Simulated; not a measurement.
# HgSe: a single-point run

Aim: a sound single-point run of HgSe. The structure is shown as the input types it.

Method: DFT, PBEsol, all-electron LAPW, scalar-relativistic.

2 further runs of the same task are left out: 2 that didn't finish.

### 1 The structure to begin with

Symmetry: R3m, No. 160, trigonal system. The conventional cell has a = 4.298 Å, b = 4.298 Å, c = 10.527 Å, α = 90.00°, β = 90.00°, γ = 120.00°. Hg (site symmetry 3m) has 4 Se at 2.47 to 2.69 Å as nearest neighbours. Se (site symmetry 3m) has 4 Hg at 2.47 to 2.69 Å as nearest neighbours.

Structure file:

```cif
data_structure
_symmetry_space_group_name_H-M 'P 1'
_symmetry_Int_Tables_number 1
_cell_length_a 4.2978
_cell_length_b 4.2978
_cell_length_c 4.2978
_cell_angle_alpha 60.000
_cell_angle_beta 60.000
_cell_angle_gamma 60.000
_cell_volume 56.13
loop_
_atom_site_label
_atom_site_type_symbol
_atom_site_fract_x
_atom_site_fract_y
_atom_site_fract_z
_atom_site_occupancy
Hg1 Hg 0.97750 0.00750 0.00750 1
Se1 Se 0.27250 0.24250 0.24250 1
```

### 2 The calculation

input.yaml

```yaml
crystal:
  lattice:
    - [0.0, 3.039, 3.039]
    - [3.039, 0.0, 3.039]
    - [3.039, 3.039, 0.0]
  atoms:
    - { symbol: Hg, position: [-0.0225, 0.0075, 0.0075] }
    - { symbol: Se, position: [0.2725, 0.2425, 0.2425] }
kpoints:
  mp_grid: { grid: [7, 7, 7] }
scf:
  occupations: { method: gaussian, width: 1.0 }
  max_iter: 75
hamiltonian:
  xc: pbesol
  pseudopotentials: { kind: all_electron, lapw: { basis_error: 0.001 } }
output:
  forces: true
  stress: true
  eigenvalues: true
  populations: true
```

Command:

```console
dft run input.yaml --threads 1 --pin off --max-ram 2048MiB --backend cpu --events-out ev --progress --plain --runs-dir out
```

Q: Will this input give a usable result? If not, why, and what should change?

The program finished normally. That alone doesn't make the input a sound one.

In the input, scf.occupations.method is gaussian; scf.occupations.width is 1.0. A smearing this wide moves electrons out of filled levels into empty ones.

The test: set scf.occupations.method to fermi_dirac and scf.occupations.width to 0.03.

Cost: of two timed runs behind this (inputs of 2 atoms), the shorter took 44 s of wall time and the longer 53 s, on one thread of Arm Neoverse V1. The hosts were shared, so the times are rough. The program was a development build.
